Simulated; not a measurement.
HgTe:

```
CELL_PARAMETERS angstrom
4.65544 0.00000 0.00000
-2.32772 4.03173 0.00000
0.00000 0.00000 10.42319
ATOMIC_POSITIONS crystal
Hg 0.68386 0.00000 0.33333
Hg 0.00000 0.68386 0.66667
Hg 0.31614 0.31614 0.00000
Te 0.51443 0.00000 0.83333
Te 0.00000 0.51443 0.16667
Te 0.48557 0.48557 0.50000
```

Measurements of this composition are mostly on another form, of space group No. 216.

Base run:

- Program: an electronic-structure code
- Functional: PBEsol
- Potentials or basis: built-in PAW
- Cutoff: 420 eV (not typed: the program's choice for these potentials)
- k mesh: 7 × 7 × 3
- Occupations: fermi-dirac, width 0.05 eV
- Spin: no spin polarisation

Its results: band gap on the k mesh 0.63 eV, indirect (least direct gap 0.78 eV); pressure -1.7 GPa; largest force 0.032 eV/Å.

Q: The run is repeated on the same cell with these changes: functional from PBEsol to PBE. What comes out?

A: Band gap on the k mesh 0.67 eV, indirect (least direct gap 0.82 eV); pressure 1.0 GPa; largest force 0.146 eV/Å.

PBE binds less tightly than PBEsol, so the same cell stands under more pressure.

Caveats: spin-orbit coupling is left out, which moves the levels of the heavy elements; the PAW data sets come from PBE, with cores solved anew for the run's functional, which leaves a small shift of forces and pressure (some runs).

Wall-clock times with 6 atoms in the input: PBEsol band structure, 64 s; PBE band structure, 65 s. They ran on one thread of Intel Xeon at 2.3 GHz. Launch command: `dft run input.yaml --threads 1 --pin off --max-ram 3584MiB --backend cpu --events-out ev --progress --plain --runs-dir out`. The times give a sense of scale, and aren't a controlled comparison. The hosts were shared with other jobs. The program was a development build.
